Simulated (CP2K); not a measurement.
NiO2 under changes of volume

One of the cells (10.443 Å³/atom); the others are scaled copies at fixed shape and fractional positions:

```
CELL_PARAMETERS angstrom
2.79878 0.00000 0.00000
-1.39939 2.42382 0.00000
0.00000 0.00000 4.61827
ATOMIC_POSITIONS crystal
Ni 0.00000 0.00000 0.50000
O 0.33333 0.66667 0.29396
O 0.66667 0.33333 0.70604
```

The cell comes from a database or a generator and needn't be the stable form of this composition.

* Program: CP2K 2026.2
* Functional: PBE
* Potentials or basis: POTENTIAL_UZH Ni GTH-PBE-q18, O GTH-PBE-q6; TZVP-MOLOPT-PBE-GTH basis
* Density cutoff: 8844 eV
* k mesh: 11 × 11 × 6
* Occupations: fermi-dirac, width 0.05 eV
* Spin: collinear spin, ferromagnetic start
* Starting moments: [1.0, 0.0, 0.0] μB

```csv
volume (Å³/atom),energy over the lowest point (meV/atom),pressure (GPa),largest force (eV/Å)
9.816,?,?,?
10.025,22.40,12.4,0.670
10.234,9.32,7.7,0.369
10.443,2.06,3.5,0.092
10.652,0.00,-0.3,0.162
10.861,2.61,-3.7,0.396
11.070,8.40,-6.7,0.654
```

Question: What does the run at 9.816 Å³/atom give?

Answer: Energy over the lowest point 41.98 meV/atom; pressure 17.7 GPa; largest force 0.997 eV/Å.

Worked out: A Birch-Murnaghan fit of order 3 (a polynomial in V^(-2/3)) to the other rows has its minimum at 10.64 Å³/atom with B0 = V·E''(V) = 171 GPa (rough, since the energies scatter) at fixed shape and positions, which overstates the stiffness. It gives 42.79 meV/atom at 9.816 Å³/atom, against the run's 41.98, and -dE/dV = 18.7 GPa, against 17.7.

Energies are extrapolated to zero smearing.

Caveats: the basis of atomic orbitals isn't converged, which shifts pressures, moduli and gaps.

Timing: 7 timed runs behind this (PBE single point; inputs of 3 atoms) took 2.8 to 5.6 min of wall time each (median 3 min), on one thread of Arm Neoverse V1. Launch command: `OMP_NUM_THREADS=1 cp2k.psmp -i nio2_eos.inp -o nio2_eos.out`. The hosts were shared with other jobs, which can slow a run.
